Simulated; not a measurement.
# BaZrO3 (Pm-3m): a series of runs

One crystal, BaZrO3, is run at these levels: PBE, PBEsol, RPBE; tasks: single point, relaxation of cell and atoms.

All numbers are computed with an electronic-structure code; they aren't measurements. Logs are shortened: lines on timing, memory, paths and dates and some standing lists are left out, and cuts for length are marked.

## Step 1: The structure

It takes space group Pm-3m (No. 221, cubic). The conventional cell has a = 4.191 Å, b = 4.191 Å, c = 4.191 Å, α = 90.00°, β = 90.00°, γ = 90.00°. Around Ba (site symmetry m-3m) lie 12 O at 2.96 Å. Around Zr (site symmetry m-3m) lie 6 O at 2.10 Å. O (site symmetry 4/mmm) is surrounded by 2 Zr at 2.10 Å.

## Step 2: Single point, PBE

input.yaml reads:

```yaml
crystal:
  lattice:
    - [4.19134, 0.0, 0.0]
    - [0.0, 4.19134, 0.0]
    - [0.0, 0.0, 4.19134]
  atoms:
    - { symbol: Ba, position: [0.0, 0.0, 0.0] }
    - { symbol: Zr, position: [0.5, 0.5, 0.5] }
    - { symbol: O, position: [0.5, 0.5, 0.0] }
    - { symbol: O, position: [0.5, 0.0, 0.5] }
    - { symbol: O, position: [0.0, 0.5, 0.5] }
hamiltonian:
  xc: pbe
  pseudopotentials: { kind: paw }
kpoints:
  mp_grid: { grid: [6, 6, 6] }
scf:
  occupations: { method: gaussian, width: 0.015 }
output:
  forces: true
  stress: true
  eigenvalues: true
```

Potentials or basis: built-in PAW.

Run with:

```sh
$ dft run input.yaml --threads 2 --pin off --max-ram 5632MiB --backend cpu --events-out ev --progress --plain --runs-dir out
```

Log:

```text
Warning: RAYON_NUM_THREADS=2 ignored (pool sized by the plan → 2); use --threads N
Engine: dft, x86_64-unknown-linux-gnu
Pseudopotentials: kind: paw
Pseudopotential: Ba, paw, valence charge 10, recommended cutoff 420 eV (normal), Ba.paw
Pseudopotential: Zr, paw, valence charge 12, recommended cutoff 420 eV (normal), Zr.paw
Pseudopotential: O, paw, valence charge 6, recommended cutoff 420 eV (normal), O.paw
Functional definition: PBE
  parameter kappa = 0.804
  parameter beta = 0.06672455060314922
  exchange = pbe_x(kappa = kappa, mu = beta*pi^2/3)
  correlation = pbe_c(beta = beta)
Crystal: 5 atoms, lattice volume = 73.631 Å³
Basis set: ecut = 420 eV, 1419 PW (Γ), exchange–correlation on 60×60×60 points (8 copies of the dense FFT grid, shifted against one another)
Bands: 25, of which v1, the nominal top of the filled ones, is band 20 counted from 1 (19 counted from 0)
Symmetry: 48 space group operations
Space group: Pm-3m (ITA 221), of the structure as read, at distance tolerance 4.2e-5 Å
k-points: 20 of 216
Non-local potential: Ba, projectors of the file, l = 0: 3, l = 1: 2, l = 2: 2, l = 3: 2
Non-local potential: Zr, projectors of the file, l = 0: 3, l = 1: 2, l = 2: 2, l = 3: 2
Non-local potential: O, projectors of the file, l = 0: 2, l = 1: 2, l = 2: 1
PAW form: soft (Blöchl's): semilocal exchange-correlation on the pseudo side does not see the compensation charge
PAW one-centre angular grid: Ba, 194 points (default); XC on 64 Gauss nodes
PAW one-centre angular grid: Zr, 590 points (default); XC on 64 Gauss nodes
PAW one-centre angular grid: O, 110 points (default); XC on 64 Gauss nodes
Initial density: superposition of atomic densities (neutral atoms: chi_scale 0, normalization atom), corrected by the library's trained network
Initial wavefunctions: pseudopotential atomic-orbital guess
Functional: x = pbe(κ = 0.804, μ = 0.2195149727645171), c = pbe(β = 0.06672455060314922)
SCF iter   1: F=—  HF=-11844.670636 eV  |F-HF|=—  |Δ(HF+E_count)|=         —  Δρ=8.25e-4  dr2=2.28e-4  ethr=1.77e-3  ⟨swp⟩=7.7  Hψ=2691  notcnv=0
preconditioner: auto → Resta (q_TF=auto, 2.464 Å⁻¹)  ε∞=3.7  [insulator: Δε(μ)=3.227 eV  Ē_g=16.139 eV  σ=0.015 eV  W_gap=1.00  n_scr=18 (ndim 8)  ℏωp=26.7 eV  f_vac=0.000  D(μ)=0.00/eV (n_scr^D=0)  ε∞_Penn≈3.7]
SCF iter   2: F=—  HF=-11844.670646 eV  |F-HF|=—  |Δ(HF+E_count)|=   1.01e-5  Δρ=4.54e-4  dr2=7.34e-5  ethr=5.71e-7  ⟨swp⟩=2.8  Hψ=1204  notcnv=0  defer=13
SCF iter   3: F=—  HF=-11844.670699 eV  |F-HF|=—  |Δ(HF+E_count)|=   5.28e-5  Δρ=3.49e-4  dr2=6.55e-5  ethr=1.84e-7  ⟨swp⟩=2.0  Hψ=785  notcnv=0  defer=14
SCF iter   4: F=—  HF=-11844.670687 eV  |F-HF|=—  |Δ(HF+E_count)|=   1.17e-5  Δρ=9.58e-5  dr2=2.29e-6  ethr=1.64e-7  ⟨swp⟩=2.0  Hψ=684  notcnv=0  defer=14
iter 5 did not close the SCF: its close was put off for the readings that it lacked (scf_convergence_deferred on its scf_iter line)
SCF iter   5: F=-11844.670693 eV  HF=-11844.670693 eV  |F-HF|=3.81e-8  |Δ(HF+E_count)|=   6.16e-6  Δρ=7.84e-6  dr2=2.62e-8  ethr=5.73e-9  ⟨swp⟩=2.1  Hψ=838  notcnv=0  defer=14
SCF iter   6: F=-11844.670693 eV  HF=-11844.670693 eV  |F-HF|=1.53e-9  |Δ(HF+E_count)|=   4.38e-8  Δρ=1.57e-6  dr2=1.45e-9  ethr=6.55e-11  ⟨swp⟩=6.7  Hψ=2213  notcnv=0
SCF 1 converged in 6 iterations: F = -11844.670693 eV  dr2 = 1.45e-9
SCF converged after 6 iterations
Free energy (F): -11844.670693 eV
Harris-Foulkes:  -11844.670693 eV  (|F-HF|=1.53e-9)
Internal energy: -11844.670693 eV  (E = F + TS)
E sigma→0 (E₀):  -11844.670693 eV
Fermi energy:    11.450299 eV
--- Per-component energies (eV) ---
  E_band       = -90.943961
  E_kinetic    = 1034.033263
  E_local      = -1940.227754  (includes V_loc(G=0)·N_el)
  E_nonlocal   = 275.968714
  E_hartree    = 688.072744
  E_xc         = -556.324498
  E_vxc        = -615.812693  (∫ρ·V_xc dr)
  E_paw        = -8652.423537  (= ΣΔE_a)
  E_vpaw       = -221.058166  (= ΣTr[D̂ρ^β])
  E_aug_tail   = 0.007365  (compensation charges beyond the density's cutoff)
  E_ewald      = -2693.776990
  E_smearing   = -0.000000  (= −TS)
  E_closure    = 0.000000  (closes the sum)
  Σ components = -11844.670693   (vs F -11844.670693, Δ=0.00e0)
--- Forces (eV/Å), atoms counted from 1 ---
  atom   1  Ba    -0.00000000     0.00000000    -0.00000000
  atom   2  Zr     0.00000000    -0.00000000     0.00000000
  atom   3  O      0.00000000    -0.00000000     0.00000000
  atom   4  O     -0.00000000    -0.00000000    -0.00000000
  atom   5  O      0.00000000    -0.00000000    -0.00000000
  max |Σ_I F_I| component: 1.96e-29 eV/Å
--- Stress (GPa, compression-positive) ---
        4.049302      -0.000000       0.000000
       -0.000000       4.049302       0.000000
        0.000000       0.000000       4.049302
  P = ⅓ Tr σ = 4.0493 GPa (40.493 kbar)
--- Band table (eV; the first three rows and the last of 20) ---
  k-point 0: bands = ["-37.1481", "-15.3423", "-15.3138", "-15.3138", "-15.3138", "-6.5066", "-6.2317", "-6.2317", "-0.4887", "-0.4887", "-0.4887", "8.4032", "8.4032", "8.4032", "8.8320", "8.8320", "8.8320", "9.6343", "9.6343", "9.6343", "13.0704", "13.0704", "13.0704", "14.5806", "14.5806"]
  k-point 1: bands = ["-37.1473", "-15.4729", "-15.3120", "-15.3120", "-15.2313", "-6.5137", "-6.2263", "-6.0452", "-0.4712", "-0.4712", "-0.4389", "7.9583", "8.3136", "8.3136", "8.5962", "8.5962", "8.6510", "8.9892", "9.5482", "9.5482", "13.1518", "13.6670", "13.6670", "14.9942", "15.0106"]
  k-point 2: bands = ["-37.1458", "-15.6219", "-15.3085", "-15.3085", "-15.1730", "-6.6187", "-6.2154", "-5.5485", "-0.4359", "-0.4359", "-0.3404", "6.8080", "8.0921", "8.0921", "8.2412", "8.2412", "8.3048", "8.3346", "9.4411", "9.4411", "13.3338", "14.8665", "14.8665", "15.8603", "15.9866"]
  k-point 19: bands = ["-37.1389", "-15.5458", "-15.5458", "-15.5458", "-15.2112", "-5.2936", "-5.2936", "-5.2936", "-0.9816", "-0.9816", "-0.9816", "6.1243", "6.1243", "6.3650", "7.3381", "7.3381", "7.3381", "9.8302", "9.8302", "9.8302", "15.9004", "15.9004", "15.9004", "16.8294", "16.8294"]
```

Run time: 0.99 s. Hardware: 2 threads of Intel Xeon Platinum 8488C (Sapphire Rapids), shared host; peak memory 0.41 GiB.

Results:

```
Free energy            : -11844.6707 eV
Pressure               : 4.0 GPa
Band gap on the k mesh : 3.24 eV, indirect (least direct gap 3.44 eV)
```

Levels at points of the mesh, in eV from the valence-band top:
| k point | band 18 | band 19 | band 20 | band 21 | band 22 | band 23 |
| --- | --- | --- | --- | --- | --- | --- |
| (0.00, 0.00, 0.00) | -0.20 | -0.20 | -0.20 | 3.24 | 3.24 | 3.24 |
| (0.00, 0.00, -0.50) | -1.64 | -0.43 | -0.43 | 3.61 | 5.72 | 5.72 |
| (0.00, -0.50, -0.50) | -0.90 | -0.77 | -0.05 | 5.71 | 5.71 | 6.52 |
| (-0.50, -0.50, -0.50) | 0.00 | 0.00 | 0.00 | 6.07 | 6.07 | 6.07 |

Caveat: the pressure holds a Pulay correction of +0.5 GPa for the finite cutoff; spin-orbit coupling is left out, which moves the levels of the heavy elements. A hybrid or GW would open this gap; PBE tends to underestimate it.

## Step 3: Relaxation of cell and atoms, PBEsol

input.yaml, as its differences from that of step 2:

```diff
@@ -12,3 +12,3 @@
 hamiltonian:
-  xc: pbe
+  xc: pbesol
   pseudopotentials: { kind: paw }
@@ -17,3 +17,3 @@
 scf:
-  occupations: { method: gaussian, width: 0.015 }
+  occupations: { method: fermi_dirac, width: 0.05 }
 output:
@@ -21,2 +21,5 @@
   stress: true
-  eigenvalues: true
+relax:
+  f_tol: 0.01
+  max_steps: 40
+  cell: { stress_tol: 0.05 }
```

Potentials or basis: built-in PAW.

Run with:

```sh
$ dft run input.yaml --threads 2 --pin off --max-ram 5632MiB --backend cpu --events-out ev --progress --plain --runs-dir out
```

It took 3.5 s on 2 threads of Intel Xeon Platinum 8488C (Sapphire Rapids), shared host; peak memory 0.45 GiB.

Results (log left out):

```yaml
Free_energy: -11682.9933 eV
Relaxed_volume: 14.62 Å³/atom
Relaxed_cell: a = 4.181 Å, b = 4.181 Å, c = 4.181 Å, α = 90.00°, β = 90.00°, γ = 90.00°
Space_group_after_relaxing_to_0.05_Å: Pm-3m (No. 221)
Energy_gained_by_relaxing: 0.5 meV/atom
Ionic_steps: 4
Pressure_after_relaxing: 0.0 GPa
Band_gap_on_the_k_mesh: 3.17 eV
```

Step by step:
| step | energy change (eV) | largest force (eV/Å) | volume (Å³) |
| --- | --- | --- | --- |
| 1 | 0.0000 | 0.0000 | 73.63 |
| 2 | -0.0043 | 0.0000 | 72.79 |
| 3 | -0.0039 | 0.0000 | 73.09 |
| 4 | -0.0026 | 0.0000 | 73.09 |

Final structure:
```xyz
5
Lattice="4.1810 0.0000 0.0000 0.0000 4.1810 0.0000 0.0000 0.0000 4.1810" Properties=species:S:1:pos:R:3 pbc="T T T"
Ba    0.0000    0.0000    0.0000
Zr    2.0905    2.0905    2.0905
O     2.0905    2.0905    0.0000
O     2.0905    0.0000    2.0905
O     0.0000    2.0905    2.0905
```

Caveat: the plane-wave basis is chosen anew once the cell has moved, so the energies of steps on either side of that aren't comparable; the pressure holds a Pulay correction of +0.5 GPa for the finite cutoff; spin-orbit coupling is left out, which moves the levels of the heavy elements; the PAW data sets come from PBE, with cores solved anew for the run's functional, which leaves a small shift of forces and pressure.

## Step 4: Relaxation of cell and atoms, RPBE

input.yaml, as its differences from that of step 3:

```diff
@@ -12,3 +12,3 @@
 hamiltonian:
-  xc: pbesol
+  xc: rpbe
   pseudopotentials: { kind: paw }
```

Run with:

```sh
$ dft run input.yaml --threads 2 --pin off --max-ram 5632MiB --backend cpu --events-out ev --progress --plain --runs-dir out
```

It took 5.8 s on 2 threads of Intel Xeon Platinum 8488C (Sapphire Rapids), shared host; peak memory 0.46 GiB.

Results (log left out):

| Item | Value |
| --- | --- |
| Free energy | -11866.2026 eV |
| Relaxed volume | 15.47 Å³/atom |
| Relaxed cell | a = 4.261 Å, b = 4.261 Å, c = 4.261 Å, α = 90.00°, β = 90.00°, γ = 90.00° |
| Space group after relaxing (to 0.05 Å) | Pm-3m (No. 221) |
| Energy gained by relaxing | 17.1 meV/atom |
| Ionic steps | 7 |
| Pressure after relaxing | 0.0 GPa |
| Band gap on the k mesh | 3.17 eV |

The path:
```tsv
step	energy change (eV)	largest force (eV/Å)	volume (Å³)
1	0.0000	0.0000	73.63
2	-0.0506	0.0000	78.98
3	-0.0724	0.0000	77.34
4	-0.0728	0.0000	77.21
5	-0.0857	0.0000	77.21
6	-0.0854	0.0000	77.37
7	-0.0857	0.0000	77.37
```

Final structure:
```cif
data_structure
_symmetry_space_group_name_H-M 'P 1'
_symmetry_Int_Tables_number 1
_cell_length_a 4.2610
_cell_length_b 4.2610
_cell_length_c 4.2610
_cell_angle_alpha 90.000
_cell_angle_beta 90.000
_cell_angle_gamma 90.000
_cell_volume 77.37
loop_
_atom_site_label
_atom_site_type_symbol
_atom_site_fract_x
_atom_site_fract_y
_atom_site_fract_z
_atom_site_occupancy
Ba1 Ba 0.00000 0.00000 0.00000 1
Zr1 Zr 0.50000 0.50000 0.50000 1
O1 O 0.50000 0.50000 0.00000 1
O2 O 0.50000 0.00000 0.50000 1
O3 O 0.00000 0.50000 0.50000 1
```

Caveat: the plane-wave basis is chosen anew once the cell has moved, so the energies of steps on either side of that aren't comparable; the pressure holds a Pulay correction of +0.4 GPa for the finite cutoff; spin-orbit coupling is left out, which moves the levels of the heavy elements; the PAW data sets come from PBE, with cores solved anew for the run's functional, which leaves a small shift of forces and pressure.

## Step 5: Overview

```tsv
task	level	cell	smearing	gap on the mesh (eV)	pressure (GPa)	relaxed volume (Å³/atom)
single point	PBE	as given	gaussian 0.015 eV	3.24	4.0	-
relaxation of cell and atoms	PBEsol	relaxed	fermi-dirac 0.05 eV	3.17	0.0	14.62
relaxation of cell and atoms	RPBE	relaxed	fermi-dirac 0.05 eV	3.17	0.0	15.47
```

Alike in all rows: potentials or basis built-in PAW; no spin polarisation; k mesh 6 × 6 × 6; cutoff (eV) 420.

Caveats: spin-orbit coupling is left out, which moves the levels of the heavy elements; the plane-wave basis is chosen anew once the cell has moved, so the energies of steps on either side of that aren't comparable (some runs); the PAW data sets come from PBE, with cores solved anew for the run's functional, which leaves a small shift of forces and pressure (some runs).

Total energies depend on the potentials used, so only differences within one code and one set of settings carry meaning.
